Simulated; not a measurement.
# Ti$_{2}$O: a faulty run and its cure

Someone meant to compute Ti$_{2}$O with r2SCAN, plane waves and PAW and wrote this input.

```yaml
crystal:
  lattice:
    - [2.9193980238, 0.0, 0.0]
    - [-1.4596990119, 2.5282728524, 0.0]
    - [0.0, 0.0, 4.713]
  atoms:
    - { symbol: Ti, position: [0.6666666667, 0.3333333333, 0.27874] }
    - { symbol: Ti, position: [0.3333333333, 0.6666666667, 0.72126] }
    - { symbol: O, position: [0.0, 0.0, 0.0] }
basis:
  ecutwfc: 500
kpoints:
  mp_grid: { grid: [18, 18, 10] }
hamiltonian:
  xc: r2scan
scf:
  occupations: { method: gaussian, width: 0.1 }
output:
  forces: true
  stress: true
  eigenvalues: true
  force: true
```

Command:

```bash
dft run input.yaml --threads 1 --pin off --max-ram 2560MiB --backend cpu --events-out ev --progress --plain --runs-dir out
```

From the log:

```text
Error: YAML parse error: error: line 22 column 3: unknown field `force`, expected one of write_density, write_potential, write_potential_components, volumetric_format, write_bands, fatbands, populations, hubbard, elf, band_densities, bader, dos, optics, efg, charged_corrections, wannier …
  --> <input>:22:3
   |
20 |   stress: true
21 |   eigenvalues: true
22 |   force: true
   |   ^ unknown field `force`, expected one of write_density, write_potential, write_potential_components, volumetric_format, write_bands, fatbands, populations, hubbard, elf, band_densities, bader, dos, optics, efg, charged_corrections, wannier, polarization, topological_invariants, transmission …
23 | checkpoint: { write: ck, compress: false, write_wavefunctions: fals…
   |
```

Question: What is wrong, and how is it cured?

Answer: The fault is a key that the program doesn't know. The parser takes only the keys that it knows. The cure is the key removed, its setting being given under the right name.

Fix:

```diff
 output:
-  force: true
```

Result of the mended run: a pressure of 9.02 GPa, a largest force of 1.049 eV/Å, no gap.

Time of the mended run: 14 s on 1 thread of Intel(R) Xeon(R) 6975P-C (Granite Rapids) (shared host), peak memory 0.6 GiB.